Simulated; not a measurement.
## Which way does AlAs + YP ⇌ AlP + YAs run?

Plane-wave DFT with scalar-relativistic PAW potentials, cutoff 500 eV, Γ-centred meshes chosen by cell and gap, Gaussian smearing with energies taken to zero width. Every cell was relaxed (cell and atoms) in a run of its own, within the symmetry of its start. Functional: r2SCAN.

Total energies hold large constants for each element; a whole number of eV per atom of each element is taken off below, which cancels in a balanced reaction.

```tsv
compound	lowest structure computed	structures tried	V (Å³/atom)	gap on mesh (eV)	E (eV per formula unit, common shift removed)
AlAs	F-43m	4	22.88	1.81	-1.2435
YP	Fm-3m	1	22.95	0.00	-14.6554
AlP	F-43m	3	20.55	1.93	-2.0662
YAs	Fm-3m	1	24.71	0.00	-13.9598
```

Q: Work out the reaction energy at 0 K.

A: ΔE = E(AlP) + E(YAs) − E(AlAs) − E(YP) = -0.127 eV, or -12 kJ per mole of reaction (-32 meV/atom). The right side is lower: Al takes P and Y takes As. All four are computed as solids; where they are solids at ordinary conditions entropy changes little. A lower structure that wasn't tried would shift the value, and mixed crystals may lie lower than either side.

Timing: 4 timed runs behind this (r2SCAN cell relaxation; inputs of 2 atoms) took 5.5 to 34 s of wall time each, on 1 to 8 threads of Intel Xeon Platinum 8259CL (Skylake/Cascade Lake) or Intel Xeon at 2.7 GHz (where recorded). Some hosts were shared, and the program was a development build.
